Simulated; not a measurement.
Method: DFT PBE, scalar-relativistic, plane waves, PAW. Cutoff 420 eV, Γ-centred meshes of about 0.25 Å⁻¹ or finer for metals and 0.3 Å⁻¹ for insulators (2π included), Gaussian smearing. No spin polarisation.

A is a structure of Al2Pt on record, a cell as deposited in COD. B is the lowest cell that a search over 31 trial structures found without seeing A, relaxed at this level.

A.

```
Al Pt
1.0
     0.00000    2.95500    2.95500
     2.95500    0.00000    2.95500
     2.95500    2.95500    0.00000
Al Pt
2 1
Cartesian
  1.4775 1.4775 1.4775
  4.4325 4.4325 4.4325
  0.0000 0.0000 0.0000
```

B.

```
Al Pt
1.0
     0.00000    2.97311    2.97311
     2.97311    0.00000    2.97311
     2.97311    2.97311    0.00000
Al Pt
2 1
Cartesian
  1.4866 1.4866 1.4866
  4.4597 4.4597 4.4597
  0.0000 0.0000 0.0000
```

Question: Did the search find A's structure, and how do the energies compare once A is relaxed?

Answer: A relaxes into the same structure; its volume changes by 1.9 % to 17.52 Å³/atom. The two are level, and the search found it.

These runs have no spin–orbit coupling, which can matter for Pt. Some structure types and database cells were kept out of the candidates from the start, so a known form may be missing.

Timing: 3 of the runs behind this (PBE cell relaxation; inputs of 3 atoms) needed 3.3 to 3.5 s of wall time each, on one thread of AMD EPYC 9R45 (Zen 5). Launch command: `dft run input.yaml --threads 1 --pin off --max-ram 2560MiB --backend cpu --events-out ev --progress --plain --runs-dir out`. The hosts were shared, and the program was a development build.
